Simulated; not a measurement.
Crystal: NiS2.

```
Ni S
1.0
     1.65674    0.95652    6.14582
    -1.65674    0.95652    6.14582
     0.00000   -1.91303    6.14582
Ni S
1 2
Cartesian
  0.0000 0.0000 0.0000
  0.0000 0.0000 7.3259
  0.0000 0.0000 11.1116
```

Measurements of this composition are mostly on another form, of space group No. 205.

Base run:

| Quantity | Value |
| --- | --- |
| Program | unnamed code |
| Functional | r2SCAN |
| Potentials or basis | built-in PAW |
| Cutoff | 500 eV (not typed: the program's choice for these potentials) |
| k mesh | 9 × 9 × 9 |
| Occupations | fermi-dirac, width 0.05 eV |
| Spin | collinear spin, ferromagnetic start |
| Starting moments | [1.0, 0.0, 0.0] μB |
| Hubbard terms | Ni d U = 2 eV |

Its results: band gap on the k mesh 0.38 eV, indirect (least direct gap 0.81 eV); pressure 0.2 GPa; net moment 0.00 μB per cell; largest force 0.034 eV/Å.

Problem. The run is repeated on the same cell with these changes: hubbard terms from Ni d U = 2 eV to Ni d U = 6 eV. What comes out?

Solution. Band gap on the k mesh none (metal or under the smearing width); pressure 5.7 GPa; net moment 0.00 μB per cell; site moments Ni +0.98; S -0.33 μB; largest force 0.736 eV/Å.

Caveats: the magnetic or orbital state may not be the lowest; the PAW data sets come from PBE, with cores solved anew for the run's functional, which leaves a small shift of forces and pressure; the density of states is complete only up to the lowest level of the last band computed; the starting moments weren't kept; odd divisions of the mesh miss points on the zone boundary, where band edges often lie, so the gap on the mesh can be too wide (some runs).

A k mesh can miss the band edges.

Run times: of two timed runs behind this (inputs of 3 atoms), the shorter took 15 s of wall time and the longer 1.9 min, on 2 threads of AMD EPYC 9R45 (Zen 5). Launch command: `dft run input.yaml --threads 2 --pin off --max-ram 5632MiB --backend cpu --events-out ev --progress --plain --runs-dir out`. The hosts were shared, so the times are rough. The program was a development build.
